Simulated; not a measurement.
# Lattice dynamics at Γ of LaNbO4 (I4_1/a)

Perturbation theory with PBEsol in a PAW code on the PBEsol cell, ground state and force constants on a 6×6×6 mesh. (Simulation; spin polarisation is off.)

The symmetry is I4_1/a (No. 88, tetragonal); a = 5.370 Å, c = 11.500 Å in the conventional setting, 13.82 Å³ an atom. La has 8 O at 2.48–2.49 Å; Nb has 4 O at 1.87 Å; O has 1 Nb at 1.87 Å and 2 La at 2.48–2.49 Å.

```
CELL_PARAMETERS angstrom
-2.68498 2.68498 5.74983
2.68498 -2.68498 5.74983
2.68498 2.68498 -5.74983
ATOMIC_POSITIONS crystal
La 0.00000 0.00000 0.00000
La 0.75000 0.25000 0.50000
Nb 0.50000 0.50000 0.00000
Nb 0.25000 0.75000 0.50000
O 0.65607 0.57699 0.40721
O 0.32699 0.41978 0.42092
O 0.99885 0.90607 0.57908
O 0.16978 0.24885 0.59279
O 0.58022 0.00115 0.90721
O 0.75115 0.34393 0.92092
O 0.42301 0.83022 0.07908
O 0.09393 0.67301 0.09279
```

Optical modes without the longitudinal term:

| ω (cm⁻¹) | degeneracy | IR intensity, summed over the level ((D/Å)²/amu) |
| --- | --- | --- |
| 79 | 1 | 0.00 |
| 121 | 2 | 0.00 |
| 123 | 2 | 15.56 |
| 148 | 1 | 1.49 |
| 163 | 2 | 0.00 |
| 170 | 1 | 0.00 |
| 181 | 2 | 22.63 |
| 196 | 1 | 17.79 |
| 216 | 1 | 0.00 |
| 245 | 1 | 0.00 |
| 292 | 2 | 0.00 |
| 299 | 1 | 0.00 |
| 311 | 2 | 23.78 |
| 320 | 1 | 0.00 |
| 380 | 2 | 0.00 |
| 381 | 1 | 0.00 |
| 409 | 1 | 16.28 |
| 476 | 1 | 0.00 |
| 633 | 1 | 58.81 |
| 640 | 2 | 158.73 |
| 656 | 2 | 0.00 |
| 687 | 1 | 0.00 |
| 787 | 1 | 0.00 |
| 792 | 1 | 0.00 |

All optical modes at Γ are real, from 79 to 792 cm⁻¹ without the longitudinal term; this says nothing of other wave vectors. With the long-range field the highest mode reaches 809 cm⁻¹. Of the real levels 8 are infrared active, the strongest at 640 cm⁻¹.

The clamped-ion dielectric constant comes out as 4.84 along x and y, 4.62 along z. With the ions relaxed, ε⁰ is 20.0 along x and y, 14.6 along z. Born charges, averaged over directions: La +4.66, Nb +5.13, O -2.45 e. The program notes that the ground state's band table doesn't vouch for all the bands that the response reads.

For comparison, on the r2SCAN cell the mean ε∞ is 4.33 with r2SCAN (ground state on 6×6×6; least gap 4.67 eV in its run on 6×6×6 and the special points).

The runs are scalar-relativistic, without spin-orbit coupling.

Run times: 7 timed runs behind this needed 6.8 s to 2.3 min of wall time each (median 53 s), on one NVIDIA H100 GPU, with 2 threads of AMD EPYC 7R13 (Zen 3). Of these: r2SCAN single point (12 atoms), 6.8 s; PBE band structure (12 atoms), 7.5 s; PBEsol relaxation (12 atoms), 21 s; PBE relaxation (12 atoms), 53 s; r2SCAN relaxation (12 atoms), 60 s; PBEsol phonon run, 86 s. Each time covers all that its run computed. The hosts were shared, so the times are rough. The program was a development build.
